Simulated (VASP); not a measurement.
Runs of VASP 6.6.1 on MgRh. It takes space group Pm-3m (No. 221, cubic). The conventional cell has a = 3.122 Å, b = 3.122 Å, c = 3.122 Å, α = 90.00°, β = 90.00°, γ = 90.00°. Around Mg (site symmetry m-3m) lie 8 Rh at 2.70 Å. Rh (site symmetry m-3m) is surrounded by 8 Mg at 2.70 Å. 

| task | cell | cutoff (eV) | gap on the mesh (eV) | pressure (GPa) |
| --- | --- | --- | --- | --- |
| single point | Pm-3m, 15.22 Å³/atom | 520 | none | (a) |
| relaxation of cell and atoms | relaxed | 600 | none | 0.0 |
| single point | Pm-3m, 16.13 Å³/atom | 520 | none | -6.0 |
| single point | Pm-3m, 13.85 Å³/atom | 520 | none | 13.5 |

Alike in all rows: level PBE; potentials or basis VASP PAW PBE potentials, release 64 (Mg, Rh_pv); no spin polarisation; k mesh 14 × 14 × 14; smearing gaussian 0.1 eV.

Problem. Estimate the missing entries.

Solution. (a) -0.1.

A k mesh can miss the band edges, and the runs leave out spin-orbit coupling on Rh.

A gap of «none» marks a metal or a gap under the smearing width.

Wall time of the runs with 2 atoms in the input: PBE single point (3 runs), 12 to 14 s each; PBE cell relaxation, 41 s. They ran on one MPI rank of Intel Xeon 6975P-C (Granite Rapids). Launch command: `mpirun -np 1 vasp_std > vasp.out`. This isn't a like-for-like benchmark. The hosts were shared with other jobs.
